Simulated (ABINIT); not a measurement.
Crystal: SbAs.

```xyz
2
Lattice="2.0327 1.1736 3.7166 -2.0327 1.1736 3.7166 0.0000 -2.3472 3.7166" Properties=species:S:1:pos:R:3 pbc="T T T"
Sb    0.0000    0.0000    8.5954
As    0.0000    0.0000    2.5544
```

The cell is a database's computed one.

- Program: ABINIT 10.8.3 (patched build)
- Task: relaxation of cell and atoms
- Functional: PBEsol
- Potentials or basis: PseudoDojo NC SR PBEsol v0.4.1 standard
- Cutoff: 1143 eV
- k mesh: 7 × 7 × 7
- Occupations: fermi-dirac, width 0.05 eV
- Spin: no spin polarisation

At the start: pressure -1.7 GPa; volume 26.60 Å³/atom.

Task: How do energy, volume and symmetry change on relaxing?

Result: Over 11 steps the energy falls by 17.4 meV/atom and the volume is 25.01 Å³/atom (-6.0 %); space group R3m (No. 160, to 0.05 Å).

The path:
```tsv
step	energy change (eV)	largest force (eV/Å)	pressure (GPa)	volume (Å³)
1	0.0000	0.1055	-1.74	53.20
2	-0.0040	0.0902	-1.58	52.92
3	1.4646	1.1960	46.84	35.29
4	-0.0143	0.1482	-1.21	51.56
5	-0.0162	0.1591	-0.56	51.78
6	-0.0198	0.0209	-0.83	51.60
7	-0.0234	0.0468	-0.95	51.38
8	-0.0316	0.1226	-0.92	50.67
9	-0.0333	0.0736	-0.78	50.51
10	-0.0346	0.0273	-0.23	50.13
11	-0.0347	0.0015	0.00	50.01
```

Final structure:
```xyz
2
Lattice="2.0333 1.1739 3.4921 -2.0333 1.1739 3.4921 0.0000 -2.3479 3.4921" Properties=species:S:1:pos:R:3 pbc="T T T"
Sb    0.0000    0.0000    8.0282
As    0.0000    0.0000    2.4481
```

Run time: the PBEsol cell relaxation behind this (2 atoms in its input) took 10 min of wall time on 4 MPI ranks of Arm Neoverse V2. The command was `mpirun --bind-to none -np 4 abinit run.abi > log 2>&1`. The host was shared, so the time is rough.
